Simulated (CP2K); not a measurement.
Crystal: MnSb.

```
CELL_PARAMETERS angstrom
4.15000 0.00000 0.00000
-2.07500 3.59401 0.00000
0.00000 0.00000 5.78000
ATOMIC_POSITIONS crystal
Sb 0.66667 0.33333 0.75000
Sb 0.33333 0.66667 0.25000
Mn 0.00000 0.00000 0.50000
Mn 0.00000 0.00000 0.00000
```

| Property | Result |
| --- | --- |
| Program | CP2K 2026.2 |
| Task | single point |
| Functional | PBEsol |
| Potentials or basis | POTENTIAL_UZH Sb GTH-PBE-q5; GTH_POTENTIALS Mn GTH-PBE-q15; TZVP-MOLOPT-PBE-GTH, TZVP-MOLOPT-SR-GTH basis |
| Density cutoff | 6803 eV |
| k mesh | 7 × 7 × 5 |
| Occupations | fermi-dirac, width 0.05 eV |
| Spin | collinear spin, ferromagnetic start |
| Starting moments | [0.0, 0.0, 4.0, 4.0] μB |

On this cell: pressure -3.4 GPa; largest force under 0.003 eV/Å; net moment 6.92 μB per cell; site moments Sb -0.42; Mn +3.88 μB.

The same run follows on a disturbed copy (atoms moved at random, drawn with an rms of 0.05 Å):

```
CELL_PARAMETERS angstrom
4.15000 0.00000 0.00000
-2.07500 3.59401 0.00000
0.00000 0.00000 5.78000
ATOMIC_POSITIONS crystal
Sb 0.66312 0.32736 0.75726
Sb 0.34469 0.67498 0.24637
Mn 0.99246 0.99768 0.50553
Mn 0.98321 0.99983 0.99530
```

Q: What changes?

A: The energy moves by +10.9 meV/atom; pressure -3.2 GPa; largest force 0.573 eV/Å; net moment 6.90 μB per cell; site moments Sb -0.41, -0.42; Mn +3.91, +3.82 μB.

Forces in eV/Å, atoms in the order of the input:
```
Sb  -0.283  0.136 -0.217
Sb  -0.450 -0.225  0.151
Mn   0.216  0.055 -0.213
Mn   0.505  0.027  0.271
```

Stress tensor (GPa, compression positive):
```
-2.43  0.15  0.02
 0.15 -3.31 -0.14
 0.02 -0.14 -3.92
```

Caveats: the potentials were made for another functional, which shifts forces and pressure; the basis of atomic orbitals isn't converged, which shifts pressures, moduli and gaps; only a ferromagnetic start was run, and an antiferromagnetic order may lie lower in energy.

Time and hardware: of two timed runs behind this (PBEsol single point; inputs of 4 atoms), the shorter needed 30 s of wall time and the longer 65 s, on 3 MPI ranks of Arm Neoverse V2. Launch command: `OMP_NUM_THREADS=1 mpirun -n 3 cp2k.psmp -i mnsb_scf.inp -o mnsb_scf.out`. The hosts were shared, so the times are rough.
